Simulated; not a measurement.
**Mo across functionals**

```yaml
crystal:
  lattice:
    - [-1.57100, 1.57100, 1.57100]
    - [1.57100, -1.57100, 1.57100]
    - [1.57100, 1.57100, -1.57100]
  atoms:
    - { symbol: Mo, position: [0.00000, 0.00000, 0.00000] }
```

The conventional cell has a = 3.142 Å, b = 3.142 Å, c = 3.142 Å, α = 90.00°, β = 90.00°, γ = 90.00°. Around Mo (atom 1) lie 8 Mo at 2.72 Å.

The cell is COD entry 9011605, as deposited and not checked against the literature; nothing was relaxed. It is an old determination, and later ones may differ.

One fixed cell is solved with several functionals by LAPW (all electrons), scalar-relativistically. A positive pressure means that the functional wants a larger cell.

Sampling and basis: a Γ-centred 16×16×16 k mesh, Fermi–Dirac smearing of 0.05 eV, basis error target 1 meV/atom, no spin polarisation.

```tsv
setting	P (GPa)	lowest level at Γ above −25 eV, from the valence-band top or, without a gap, the Fermi level (eV)
PBE	4.64	-7.26
LDA	-8.15	-7.28
PBEsol	?	-7.29
r²SCAN	?	-7.67
```

Question: Fill in "P (GPa)" for the row "r²SCAN".

Answer: 2.03.

Question: Give the missing entry: row "PBEsol", column "P (GPa)".

Answer: -3.39.

Timing: 4 timed runs behind this took 8.2 to 15 s of wall time each, on one thread of Arm Neoverse V1 or Intel Xeon 6975P-C (Granite Rapids). Launch command: `dft run input.yaml --threads 1 --pin off --max-ram 2048MiB --backend cpu --events-out ev --progress --plain --runs-dir out`. The hosts were shared, so the times are rough. The program was a development build.
